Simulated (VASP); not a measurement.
# NaCuO2 (C2/m) in VASP: single point with PBE

Aim: the single point of NaCuO2 with PBE.

All numbers are computed with VASP 6.6.1; they aren't measurements. Logs are shortened: lines on timing, memory, paths and dates and some standing lists are left out, and cuts for length are marked.

### 1 Starting point

The structure is monoclinic, space group C2/m (No. 12). The conventional cell has a = 6.664 Å, b = 2.771 Å, c = 6.123 Å, α = 90.00°, β = 120.31°, γ = 90.00°. Around O (site symmetry m) lie 2 Cu at 1.85 Å. Na (site symmetry 2/m) has 6 O at 2.41 to 2.43 Å and 2 Na at 2.77 Å as nearest neighbours. Cu (site symmetry 2/m) has 4 O at 1.85 Å as nearest neighbours.

### 2 Single point, PBE, collinear spin, zero start

Contents of INCAR:

```
ALGO = Fast
EDIFF = 1E-6
ENCUT = 520
GGA = PE
ISIF = 2
ISMEAR = 0
ISPIN = 2
LASPH = T
LCHARG = F
LMAXMIX = 4
LORBIT = 11
LREAL = F
LWAVE = F
MAGMOM = 0 0 0 0 0 0 0 0
NBANDS = 44
NELM = 150
PREC = Accurate
SIGMA = 0.0111
```

Contents of KPOINTS:

```
Automatic mesh
0
Gamma
  6 4 6
  0.5 0 0.5
```

Contents of POSCAR:

```
NaCuO2
1.0
    1.3861104791     -5.2892526240     -0.1506229773
   -6.9288779864      5.2893108067      0.1496286793
    1.3866093861     -0.0575307425     -3.3311937996
O Na Cu
4 2 2
Direct
    0.9805014860      0.2102309610      0.0706985081
    0.4805014860      0.7102309610      0.0706985081
    0.5194985140      0.2897690390      0.9293014919
    0.0194985140      0.7897690390      0.9293014919
    0.0000000000      0.5000000000      0.5000000000
    0.5000000000      0.0000000000      0.5000000000
    1.0000000000      1.0000000000      0.0000000000
    0.5000000000      0.5000000000      1.0000000000
```

Potentials or basis: VASP PAW PBE potentials, release 64 (O, Na_pv, Cu).

Command:

```console
$ cat potpaw_PBE.64/O/POTCAR potpaw_PBE.64/Na_pv/POTCAR potpaw_PBE.64/Cu/POTCAR > POTCAR
$ mpirun -np 1 vasp_std > vasp.out
```

OUTCAR:

```text
EDIFF = 1E-6
   ENCUT = 520
   GGA = PE
   ISIF = 2
   ISMEAR = 0
   ISPIN = 2
   LASPH = T
   LORBIT = 11
   LREAL = F
   NELM = 150
   PREC = Accurate

 ion  position               nearest neighbor table
   1  0.981  0.210  0.071-   8 1.85   7 1.85
   2  0.481  0.710  0.071-   7 1.85   8 1.85
   3  0.519  0.290  0.929-   7 1.85   8 1.85
   4  0.019  0.790  0.929-   8 1.85   7 1.85
   5  0.000  0.500  0.500-   6 2.77   6 2.77
   6  0.500  0.000  0.500-   5 2.77   5 2.77
   7  0.000  0.000  0.000-   3 1.85   2 1.85   4 1.85   1 1.85   8 2.77   8 2.77
   8  0.500  0.500  0.000-   4 1.85   1 1.85   3 1.85   2 1.85   7 2.77   7 2.77

  LATTYP: Found a triclinic cell.
 ALAT       =     3.6087182637
 B/A-ratio  =     1.9278166935
 C/A-ratio  =     1.4762384586
 COS(alpha) =     0.0104014931
 COS(beta)  =     0.2777919686
 COS(gamma) =     0.6273839643

  Lattice vectors:

 A1 = (   1.3866093861,  -0.0575307425,  -3.3311937996)
 A2 = (   2.7727198652,  -5.3467833665,  -3.4818167769)
 A3 = (  -4.1561581212,  -0.0574725598,  -3.3321880976)

Analysis of symmetry for initial positions (statically):
=====================================================================
 Subroutine PRICEL returns following result:

  LATTYP: Found a triclinic cell.
 ALAT       =     3.6084721235
 B/A-ratio  =     1.6967453554
 C/A-ratio  =     0.7680213962
 COS(alpha) =     0.0000206711
 COS(beta)  =     0.3839218802
 COS(gamma) =     0.4659824199
[... 12 lines left out ...]
 Subroutine GETGRP returns: Found  2 space group operations
 (whereof  2 operations were pure point group operations)
 out of a pool of  2 trial point group operations.

The static configuration has the point symmetry S_2 .

Analysis of symmetry for dynamics (positions and initial velocities):
=====================================================================
 Subroutine PRICEL returns following result:

  LATTYP: Found a triclinic cell.
 ALAT       =     3.6084721235
 B/A-ratio  =     1.6967453554
 C/A-ratio  =     0.7680213962
 COS(alpha) =     0.0000206711
 COS(beta)  =     0.3839218802
 COS(gamma) =     0.4659824199
[... 12 lines left out ...]
 Subroutine GETGRP returns: Found  2 space group operations
 (whereof  2 operations were pure point group operations)
 out of a pool of  2 trial point group operations.

The dynamic configuration has the point symmetry S_2 .

Analysis of structural, dynamic, and magnetic symmetry:
=====================================================================
 Subroutine PRICEL returns following result:

  LATTYP: Found a triclinic cell.
 ALAT       =     3.6084721235
[... 173 lines left out ...]
  ---------------------------------------------------
  free energy    TOTEN  =       -37.82815558 eV

  energy without entropy =      -37.82815558  energy(sigma->0) =      -37.82815558

 E-fermi :   1.8285     XC(G=0): -10.0152

 val. band max:        1.7685893252   @ k =  -0.2500   0.2500   0.0833
 cond. band min:       2.4079145319   @ k =  -0.2500  -0.2500   0.0833
 fundamental gap:      0.6393252067
 Fermi energy:         1.8284676156

 spin component 1

 k-point     1 :       0.0833    0.0000    0.0833
  band No.  band energies     occupation
      1     -20.0815      1.00000
      2     -19.8821      1.00000
      3     -19.8093      1.00000
      4     -19.8089      1.00000
      5     -19.7911      1.00000
      6     -19.7885      1.00000
[... 1069 lines left out ...]
     41      14.7852      0.00000
     42      16.1029      0.00000

 [... further k-points ...]

 spin component 2

 k-point     1 :       0.0833    0.0000    0.0833
  band No.  band energies     occupation
      1     -20.0815      1.00000
      2     -19.8821      1.00000
      3     -19.8093      1.00000
      4     -19.8089      1.00000
      5     -19.7911      1.00000
      6     -19.7885      1.00000
[... 1069 lines left out ...]
     41      14.7852      0.00000
     42      16.1052      0.00000

 [... further k-points ...]

 [bands above 42 left out]

------------------------ aborting loop because EDIFF is reached ----------------------------------------

  FORCE on cell =-STRESS in cart. coord.  units (eV):
  Direction    XX          YY          ZZ          XY          YZ          ZX
  --------------------------------------------------------------------------------------
  -------------------------------------------------------------------------------------
  Total        0.7704117      0.4710640     -0.0685383     -0.0005041     -0.0940622      0.0002200
  in kB       12.6443144      7.7312957     -1.1248792     -0.0082736     -1.5437878      0.0036114
  external PRESSURE =       6.4169103 kB  Pullay stress =       0.0000000 kB

 VOLUME and BASIS-vectors are now :
 -----------------------------------------------------------------------------
  energy-cutoff  :      520.00
  volume of cell :       97.62
      direct lattice vectors                 reciprocal lattice vectors
     1.386110479 -5.289252624 -0.150622977    -0.180405003 -0.234316654 -0.071046860
    -6.928877986  5.289310807  0.149628679    -0.180402432 -0.045160354 -0.074312577
     1.386609386 -0.057530743 -3.331193800     0.000053963  0.008566355 -0.300318163

 POSITION                                       TOTAL-FORCE (eV/Angst)
 -----------------------------------------------------------------------------------
      0.00045     -4.07821     -0.35174        -0.000044      0.110519     -0.019976
     -4.15704      1.21107     -0.20161        -0.000044      0.110519     -0.019976
      0.00089     -1.26854     -3.13057         0.000044     -0.110519      0.019976
     -4.15661      4.02074     -2.98045         0.000044     -0.110519      0.019976
     -2.77113      2.61589     -1.59078         0.000000     -0.000000      0.000000
      1.38636     -2.67339     -1.74091         0.000000     -0.000000      0.000000
      0.00000      0.00000      0.00000         0.000000     -0.000000      0.000000
     -2.77138      0.00003     -0.00050         0.000000     -0.000000      0.000000
 -----------------------------------------------------------------------------------
    total drift:                               -0.000000      0.000000      0.000000

  FREE ENERGIE OF THE ION-ELECTRON SYSTEM (eV)
  ---------------------------------------------------
  free  energy   TOTEN  =       -37.8281555843 eV

  energy  without entropy=      -37.8281555843  energy(sigma->0) =      -37.82815558

 total charge

# of ion       s       p       d       tot
------------------------------------------
    1        1.567   3.386   0.000   4.953
    2        1.567   3.386   0.000   4.953
    3        1.567   3.386   0.000   4.953
    4        1.567   3.386   0.000   4.953
    5        0.053   5.992   0.000   6.045
    6        0.053   5.992   0.000   6.045
    7        0.470   0.553   9.017  10.041
    8        0.470   0.553   9.017  10.041
--------------------------------------------------
tot          7.317  26.632  18.034  51.983

 magnetization (x)

# of ion       s       p       d       tot
------------------------------------------
    1        0.000  -0.000   0.000   0.000
    2        0.000  -0.000   0.000   0.000
    3        0.000  -0.000   0.000   0.000
    4        0.000  -0.000   0.000   0.000
    5       -0.000   0.000   0.000   0.000
    6       -0.000   0.000   0.000   0.000
    7        0.000  -0.000   0.000   0.000
    8        0.000  -0.000   0.000   0.000
--------------------------------------------------
tot          0.000  -0.000   0.000   0.000
```

stdout:

```text
POSCAR found type information on POSCAR O NaCu
 POSCAR found :  3 types and       8 ions
 scaLAPACK will be used
 LDA part: xc-table for (Slater+PW92), standard interpolation
 POSCAR, INCAR and KPOINTS ok, starting setup
 FFT: planning ... GRIDC
 FFT: planning ... GRID_SOFT
 FFT: planning ... GRID
 WAVECAR not read
 entering main loop
```

Wall time 20 min (1 thread of Intel Xeon Platinum 8259CL at 2.50GHz (Skylake/Cascade Lake), shared host); peak memory 0.63 GiB.

Results:

```yaml
Free_energy: -37.8282 eV
Pressure: 0.6 GPa
Largest_force: 0.112 eV/Å
Band_gap_on_the_k_mesh: 0.64 eV
Net_moment: 0.00 μB per cell
Valence_electrons_inside_the_program's_atomic_spheres: O 4.95; Na 6.04; Cu 10.04
```

Forces on the atoms (eV/Å):
```
O    0.000  0.111 -0.020
O    0.000  0.111 -0.020
O    0.000 -0.111  0.020
O    0.000 -0.111  0.020
Na   0.000  0.000  0.000
Na   0.000  0.000  0.000
Cu   0.000  0.000  0.000
Cu   0.000  0.000  0.000
```

Levels at points of the mesh, in eV from the valence-band top:
Spin up:
```tsv
k point	band 27	band 28	band 29	band 30	band 31	band 32	band 33	band 34
(0.08, 0.00, 0.08)	-1.02	-0.92	-0.07	-0.01	1.31	1.81	4.28	7.11
```
Spin down:
| k point | band 27 | band 28 | band 29 | band 30 | band 31 | band 32 | band 33 | band 34 |
| --- | --- | --- | --- | --- | --- | --- | --- | --- |
| (0.08, 0.00, 0.08) | -1.02 | -0.92 | -0.07 | -0.01 | 1.31 | 1.81 | 4.28 | 7.11 |

A k mesh can miss the band edges. As with any semilocal functional, this PBE gap is likely too small.
